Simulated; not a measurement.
**A substitution in EuCd2Sb2**

Method: r²SCAN, scalar-relativistic; spin polarisation where moments were expected; PAW, 500 eV, Gaussian smearing of 0.05 eV.

EuCd2Sb2 was relaxed to zero pressure in the database cell structure, built from a prototype.

Symmetry: P-3m1, No. 164, trigonal system. Conventional cell: a = 4.742 Å, b = 4.742 Å, c = 7.682 Å, α = 90.00°, β = 90.00°, γ = 120.00°. Cd (site symmetry 3m) is surrounded by 4 Sb at 2.89 to 2.99 Å. Around Eu (site symmetry -3m) lie 6 Sb at 3.33 Å. Sb (site symmetry 3m) is surrounded by 4 Cd at 2.89 to 2.99 Å. Neighbours are those within 15 % of a site's shortest distance, so a longer bond may be listed from one end only.

Results for EuCd2Sb2: a (Å) 4.742, c (Å) 7.682, V (Å³/atom) 29.93, shortest unlike bond (Å) 2.89, gap (eV) metal, largest moment (μB) 6.91, moments parallel, B0 (GPa) 43, E_f (eV/atom) -0.65.

Problem. All Cd is replaced by Zn and the cell relaxed again in the same space group. What comes out?

Solution. EuZn2Sb2: a (Å) 4.507, c (Å) 7.500, V (Å³/atom) 26.39, shortest unlike bond (Å) 2.70, gap (eV) metal, largest moment (μB) 6.89, moments parallel, B0 (GPa) 49, E_f (eV/atom) -0.61.

The volume changes by −11.8 %, or −4.1 % in mean length, and the shortest unlike bond by -0.19 Å. The bulk modulus goes from 42.9 to 49.3 GPa, as V^−1.1: with like bonding the larger cell is the softer.

Whether EuCd2Sb2 and EuZn2Sb2 form in this structure isn't claimed. The magnetic order is the one that the runs kept or chose among a few; it needn't be the lowest. Without a U the 4f levels of Eu lie too near the Fermi level, which narrows or closes gaps and makes cells with divalent Eu too short. Spin–orbit coupling is left out, which matters for the heaviest elements here. All functionals run on datasets generated with PBE. E_f is the formation energy from the elements run alike, at 0 K, without zero-point energy; it is good to about 0.01 eV/atom as a calculation, less where an element has an open f shell.

All runs used the PAW datasets of the set soft_2.

Timing: 12 of the runs behind this (inputs of 5 atoms) took 72 s to 1.7 min of wall time each (median 86 s), on 4 threads of Arm Neoverse V2. Launch command: `dft run input.yaml --threads 4 --pin off --max-ram 7168MiB --backend cpu --events-out ev --progress --plain --runs-dir out`. The hosts were shared, so the times are rough. The program was a development build.
